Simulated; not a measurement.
One geometry of TiO, one setting changed: set of potentials

Method: DFT r2SCAN, scalar-relativistic, plane waves. The atoms stay where they are, in a cell that isn't relaxed at these levels; pressure is positive in compression.

```
Ti O
1.0
     4.98909    0.00000    0.00000
    -2.49454    4.32068    0.00000
     0.00000    0.00000    2.87331
Ti O
3 3
Direct
  0.66667 0.33333 0.50000
  0.33333 0.66667 0.50000
  0.00000 0.00000 0.00000
  0.60556 0.60556 0.00000
  0.39444 0.00000 0.00000
  0.00000 0.39444 0.00000
```

| Property | Result |
| --- | --- |
| Γ-centred k-mesh | 12×12×12 |
| occupation rule | Gaussian smearing, 0.1 eV |
| spin treatment | unpolarised |

```json
{"set of potentials": "PAW (default set)", "cutoff (eV)": "500", "gap on mesh (eV)": "metal", "P (GPa)": "-1.5", "largest force (eV/Å)": "0.034"}
{"set of potentials": "PAW (harder set)", "cutoff (eV)": "1050", "gap on mesh (eV)": "metal", "P (GPa)": "-1.6", "largest force (eV/Å)": "0.035"}
```

**Question.** What do the runs give for norm-conserving potentials?

**Answer.** They give:

```tsv
set of potentials	cutoff (eV)	gap on mesh (eV)	P (GPa)	largest force (eV/Å)
norm-conserving potentials	1290	metal	-1.7	0.031
```

This form isn't the usual stable structure of the compound.

Cost: 3 timed runs behind this (r2SCAN single point; inputs of 6 atoms) took 1.8 to 4.3 min of wall time each, on one thread of Intel Xeon at 2.5 GHz (Skylake/Cascade Lake) or virtual AMD Turin (Zen 5). Launch command: `dft run input.yaml --threads 1 --pin off --max-ram 2560MiB --backend cpu --events-out ev --progress --plain --runs-dir out`. The hosts were shared, so the times are rough. The program was a development build.
